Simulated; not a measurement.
Relaxing CrB$_{2}$

All numbers below come from an electronic-structure code, DFT PBEsol, scalar-relativistic, plane waves, PAW. (420 eV cutoff, 24×24×18 k-mesh, Gaussian smearing of 0.10 eV, collinear spin)

What was changed: biaxial strain in the a-b plane, c and atoms relaxed: +1.0 %.

Command:

```bash
dft run input.yaml --threads 1 --pin off --max-ram 2560MiB --backend cpu --events-out ev --progress --plain --runs-dir out
```

Input:

```yaml
crystal:
  lattice:
    - [2.9885616246, 0.0, 0.0]
    - [-1.4942808123, 2.5881702877, 0.0]
    - [0.0, 0.0, 2.8983627605]
  atoms:
    - { symbol: Cr, position: [0.0, 0.0, 0.0], spin: 0.55 }
    - { symbol: B, position: [0.3333333333, 0.6666666667, 0.5] }
    - { symbol: B, position: [0.6666666667, 0.3333333333, 0.5] }
basis:
  ecutwfc: 420
kpoints:
  mp_grid: { grid: [24, 24, 18] }
hamiltonian:
  xc: pbesol
scf:
  occupations: { method: gaussian, width: 0.1 }
output:
  forces: true
  stress: true
  eigenvalues: true
  populations: true
magnetization:
  spin_polarized: true
relax:
  adjacent_minimum: "off"
  f_tol: 0.008
  max_steps: 40
  cell: { stress_tol: 0.015, fix: [a, b, gamma] }
```

F is the free energy. Steps run on the plane waves of an earlier cell, but the last one, and at times one on the way, on a freshly chosen basis, so a repeated geometry can differ a little in energy. The held parts of the cell keep their stress, so P needn't end at zero.

Steps:

```csv
step,F − F(1) (eV),largest force component (eV/Å),V (Å³/atom),P (GPa)
1,0.0000,0.000,7.473,-5.18
2,-0.0015,0.000,7.443,-4.30
3,-0.0025,0.000,7.392,-2.76
4,-0.0025,0.000,7.396,-2.89
5,-0.0022,0.000,7.396,-2.91
6,-0.0022,0.000,7.395,-2.87
7,-0.0022,0.000,7.395,-2.87
```

Relaxed structure:

```xyz
3
Lattice="2.9886 0.0000 0.0000 -1.4943 2.5882 0.0000 0.0000 0.0000 2.8681" Properties=species:S:1:pos:R:3 pbc="T T T"
Cr    0.0000    0.0000    0.0000
B     0.0000    1.7254    1.4341
B     1.4943    0.8627    1.4341
```

The structure is hexagonal, space group P6/mmm (No. 191). The conventional cell has a = 2.989 Å, b = 2.989 Å, c = 2.868 Å, α = 90.00°, β = 90.00°, γ = 120.00°. Around Cr (site symmetry 6/mmm) lie 12 B at 2.24 Å. Around B (site symmetry -6m2) lie 3 B at 1.73 Å.

The run converged. Time: 4.2 min on 1 thread of Arm Neoverse V1 (shared host), peak memory 0.62 GiB.